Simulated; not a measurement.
**TiBrO: frozen-core PAW against all-electron methods**

```
Ti Br O
1.0
     3.48700    0.00000    0.00000
     0.00000    3.78700    0.00000
     0.00000    0.00000    8.52900
Ti Br O
2 2 2
Direct
  0.00000 0.50000 0.11080
  0.50000 0.00000 0.88920
  0.50000 0.50000 0.32800
  0.00000 0.00000 0.67200
  0.50000 0.50000 0.94500
  0.00000 0.00000 0.05500
```

Atoms are numbered in the order listed.

The cell comes from COD entry 1523160, which wasn't checked; take it as a given geometry.

All numbers are computed: DFT, PBE, PAW with the program's default frozen-core files, scalar-relativistic; DFT, PBE, all-electron PAW with datasets made for the crystal, scalar-relativistic; DFT, PBE, all-electron LAPW, scalar-relativistic.

For PAW: a Γ-centred 8×7×4 k mesh, Fermi–Dirac smearing of 0.05 eV, cutoff 420 eV, no spin polarisation. The crystal-made all-electron datasets (AE datasets) take a cutoff of 420 eV at this cell. LAPW targets a basis error of 0.5 meV/atom. The runs share mesh, smearing and spin set-up. Plane-wave (PAW) pressures include the program's estimate of the Pulay term.

Stress and pressure are positive in compression.

Levels count from the Fermi level.

```csv
quantity,PAW,AE datasets,LAPW
pressure (GPa),-0.15,-0.16,-0.16
stress xx (GPa),-2.92,-2.95,-2.95
stress yy (GPa),2.01,2.00,2.00
stress zz (GPa),0.48,0.46,0.46
"force on Ti1, z (eV/Å)",-0.525,-0.527,-0.527
"force on Br3, z (eV/Å)",0.038,0.036,0.036
highest filled level at X (eV),-3.008,-3.005,-3.005
lowest empty level at X (eV),0.086,0.087,0.087
highest filled level at Y (eV),-0.464,-0.465,-0.465
lowest empty level at Y (eV),0.903,0.905,0.905
highest filled level at U (eV),-3.008,-3.005,-3.005
lowest empty level at U (eV),0.092,0.093,0.093
```

Time and hardware: 3 timed runs behind this (inputs of 6 atoms) needed 26 s to 1.7 min of wall time each, on 2 threads (processor not recorded). The program was a development build.
